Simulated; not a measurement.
**CdWO4: further runs on the relaxed cell**

An exercise on one series of results from a longer session: the logs are not shown, and one member is left open.

Program: an electronic-structure code. Level of theory: DFT PBE, scalar-relativistic, plane waves, PAW. These are calculated values, not measurements.

## The system as given

It takes space group P2/c (No. 13, monoclinic). Conventional cell: a = 5.080 Å, b = 6.010 Å, c = 5.116 Å, α = 90.00°, β = 91.17°, γ = 90.00°. Cd (site symmetry 2) is surrounded by 6 O at 2.24 to 2.47 Å. Around W (site symmetry 2) lie 6 O at 1.80 to 2.17 Å. Around O (site symmetry 1) lie 2 W at 1.92 to 2.17 Å and 1 Cd at 2.24 Å. O (site symmetry 1) has 1 W at 1.80 Å and 2 Cd at 2.29 to 2.47 Å as nearest neighbours.

Coordinates:

```cif
data_structure
_symmetry_space_group_name_H-M 'P 1'
_symmetry_Int_Tables_number 1
_cell_length_a 5.0804
_cell_length_b 6.0102
_cell_length_c 5.1164
_cell_angle_alpha 90.000
_cell_angle_beta 91.167
_cell_angle_gamma 90.000
_cell_volume 156.19
loop_
_atom_site_label
_atom_site_type_symbol
_atom_site_fract_x
_atom_site_fract_y
_atom_site_fract_z
_atom_site_occupancy
Cd1 Cd 0.50000 0.69268 0.25000 1
Cd2 Cd 0.50000 0.30732 0.75000 1
W1 W 0.00000 0.17573 0.25000 1
W2 W 0.00000 0.82427 0.75000 1
O1 O 0.19999 0.09652 0.94852 1
O2 O 0.80001 0.09652 0.55148 1
O3 O 0.80001 0.90348 0.05148 1
O4 O 0.19999 0.90348 0.44852 1
O5 O 0.24134 0.36506 0.38462 1
O6 O 0.75866 0.36506 0.11538 1
O7 O 0.75866 0.63494 0.61538 1
O8 O 0.24134 0.63494 0.88462 1
```

It is the result of an earlier relaxation at this level (volume 13.02 Å³/atom; gap on the mesh: 2.99 eV).

The first run:

File input.yaml:

```yaml
crystal:
  lattice:
    - [5.0290728643, 0.0, 0.013665285]
    - [0.0, 5.9494561639, 0.0]
    - [-0.1168931095, 0.0, 5.0633264656]
  atoms:
    - { symbol: Cd, position: [0.5, 0.6926817636, 0.25] }
    - { symbol: Cd, position: [0.5, 0.3073182364, 0.75] }
    - { symbol: W, position: [0.0, 0.175732921, 0.25] }
    - { symbol: W, position: [0.0, 0.824267079, 0.75] }
    - { symbol: O, position: [0.199987158, 0.0965235363, 0.9485192957] }
    - { symbol: O, position: [0.800012842, 0.0965235363, 0.5514807043] }
    - { symbol: O, position: [0.800012842, 0.9034764637, 0.0514807043] }
    - { symbol: O, position: [0.199987158, 0.9034764637, 0.4485192957] }
    - { symbol: O, position: [0.2413437865, 0.3650622518, 0.3846207412] }
    - { symbol: O, position: [0.7586562135, 0.3650622518, 0.1153792588] }
    - { symbol: O, position: [0.7586562135, 0.6349377482, 0.6153792588] }
    - { symbol: O, position: [0.2413437865, 0.6349377482, 0.8846207412] }
basis:
  ecutwfc: 420
kpoints:
  mp_grid: { grid: [6, 4, 6] }
hamiltonian:
  xc: pbe
scf:
  occupations: { method: gaussian, width: 0.02 }
output:
  forces: true
  stress: true
  eigenvalues: true
relax:
  adjacent_minimum: "off"
  f_tol: 0.01
  max_steps: 30
  cell: { stress_tol: 0.1, fix: [volume] }
```

Launch:

```console
$ dft run input.yaml --threads 4 --pin off --max-ram 10240MiB --backend cpu --events-out ev --progress --plain --runs-dir out
```

Steps of the session up to this table: Point at V/V0 = 0.97; Point at V/V0 = 1.03; Volume × 0.94; Volume × 1.06; Volume × 0.91; Volume × 1.10; Point at V/V0 = 0.88.

One table of the session follows, with a row left open; its other results are not shown here.

It belongs to the step «Energy against volume». 

| volume (Å³/atom) | energy above the lowest point (meV/atom) | pressure (GPa) | gap on the mesh (eV) |
| --- | --- | --- | --- |
| 11.454 | 83.2 | 18.91 | 2.96 |
| 11.845 | 44.2 | 13.21 | 3.02 |
| 12.235 | ? | ? | ? |
| 12.625 | 4.3 | 3.67 | 3.02 |
| 13.016 | 0.0 | -0.02 | 2.99 |
| 13.406 | 3.6 | -2.83 | 2.96 |
| 13.797 | 12.6 | -4.30 | 2.93 |
| 14.318 | 25.3 | -3.16 | 3.00 |

Estimate the missing values for volume (Å³/atom) = 12.235.

Worked estimate for «energy above the lowest point (meV/atom)». A straight line through the neighbours (11.845, 44.2) and (12.625, 4.3) gives 44.2 + (4.3 − 44.2) × (12.235 − 11.845) / (12.625 − 11.845) = 24.3; a parabola fitted to 4 rows on both sides gives 18.5.

The run gave: energy above the lowest point (meV/atom): 18.5; pressure (GPa): 8.08; gap on the mesh (eV): 3.04. In «energy above the lowest point (meV/atom)» the line misses by +5.8 and the parabola by 0.0.

Wall times with 12 atoms in the input, where recorded: PBE fixed-volume relaxation (7 runs), 45 s to 1.7 min each; PBE cell relaxation, 90 s. They ran on 4 threads of Intel Xeon Platinum 8375C (Ice Lake). This isn't a like-for-like benchmark. The hosts were shared, so the times are rough. The program was a development build.
